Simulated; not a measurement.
## Relaxation of GdCo3B2, step by step

Method: PBE+U (U_eff = 6 eV on Gd 4f), scalar-relativistic; collinear spin; PAW, 420 eV, 4×4×6 k-mesh, Gaussian smearing of 0.05 eV. The datasets are the program's generated set soft_2.

The chain of runs began from a cell as deposited in COD, expanded in volume.

```yaml
crystal:
  lattice:
    - [5.0758063386, 0.0, 0.0]
    - [-2.5379031693, 4.3957772339, 0.0]
    - [0.0, 0.0, 3.029029974]
  atoms:
    - { symbol: Gd, position: [0.0, 0.0, 0.0], spin: 7.77 }
    - { symbol: Co, position: [0.5, 0.0, 0.5], spin: -0.09 }
    - { symbol: Co, position: [0.5, 0.5, 0.5], spin: -0.09 }
    - { symbol: Co, position: [0.0, 0.5, 0.5], spin: -0.09 }
    - { symbol: B, position: [0.3333333333, 0.6666666667, 0.0] }
    - { symbol: B, position: [0.6666666667, 0.3333333333, 0.0] }
basis:
  ecutwfc: 420
  ecutrho_ratio: 4
kpoints:
  mp_grid: { grid: [4, 4, 6] }
hamiltonian:
  xc: pbe
  hubbard: { sites: [{ species: Gd, l: f, u_eff: 6.0 }] }
scf:
  occupations: { method: gaussian, width: 0.05 }
  lower_state_search: "off"
output:
  forces: true
  stress: true
  eigenvalues: true
  populations: true
magnetization:
  spin_polarized: true
relax:
  f_tol: 0.04
  max_steps: 40
  cell: { stress_tol: 0.4, fix: [volume] }
checkpoint:
  read: start.run
```

Launched as:
```sh
dft run input.yaml --threads 4 --pin off --max-ram 8192MiB --backend cpu --events-out ev --progress --plain --runs-dir out
```

Positions (Å) and forces (eV/Å) at the first step:

```xyz
6
Lattice="5.076 0.000 0.000 -2.538 4.396 0.000 0.000 0.000 3.029" Properties=species:S:1:pos:R:3:forces:R:3 pbc="T T T"
Gd    0.000    0.000    0.000    0.000    0.000    0.000
Co    2.538    0.000    1.515    0.000    0.000    0.000
Co    1.269    2.198    1.515    0.000    0.000    0.000
Co   -1.269    2.198    1.515    0.000    0.000    0.000
B     0.000    2.931    0.000    0.000    0.000    0.000
B     2.538    1.465    0.000    0.000    0.000    0.000
```

**Question.** Where does the relaxation end?

**Answer.** After 3 further evaluations the energy is 0.4 meV/atom lower and the largest force component 0.000 eV/Å; space group P6/mmm. The volume was held, and the pressure there is -4.0 GPa, so this isn't the equilibrium cell, whose volume is 11.0 against 11.3 Å³/atom here.
```xyz
6
Lattice="5.058 0.000 0.000 -2.529 4.380 0.000 0.000 0.000 3.050" Properties=species:S:1:pos:R:3 pbc="T T T"
Gd    0.000    0.000    0.000
Co    2.529    0.000    1.525
Co    1.265    2.190    1.525
Co   -1.265    2.190    1.525
B     0.000    2.920    0.000
B     2.529    1.460    0.000
```

The course:

| step | E − E(end) (meV/atom) | largest force component (eV/Å) | P (GPa) | a (Å) | b (Å) | c (Å) | accepted |
| --- | --- | --- | --- | --- | --- | --- | --- |
| 1 | 0.43 | 0.000 | -4.03 | 5.076 | 5.076 | 3.029 | yes |
| 2 | 0.10 | 0.000 | -4.01 | 5.066 | 5.066 | 3.040 | yes |
| 3 | 0.00 | 0.000 | -4.01 | 5.058 | 5.058 | 3.050 | yes |
| 4 | 0.00 | 0.000 | -4.01 | 5.058 | 5.058 | 3.050 | yes |

Late in the path the plane-wave basis is renewed for the changed cell, which shifts energy and pressure at the same geometry (Pulay error), so rows before the renewal hold an offset.

The run read the state of its open shells from an earlier run, which isn't shown.

Step 2 in full:

```xyz
6
Lattice="5.066 0.000 0.000 -2.533 4.388 0.000 0.000 0.000 3.040" Properties=species:S:1:pos:R:3:forces:R:3 pbc="T T T"
Gd    0.000    0.000    0.000    0.000    0.000    0.000
Co    2.533    0.000    1.520    0.000    0.000    0.000
Co    1.267    2.194    1.520    0.000    0.000    0.000
Co   -1.267    2.194    1.520    0.000    0.000    0.000
B     0.000    2.925    0.000    0.000    0.000    0.000
B     2.533    1.463    0.000    0.000    0.000    0.000
```

Run time: 8 s on 4 threads of Arm Neoverse V2, on a shared host, peak memory 0.52 GiB.

Scalar-relativistic only: spin–orbit splittings of the heavy atoms' levels are missing. The k-mesh is coarse, so small energy differences aren't converged.
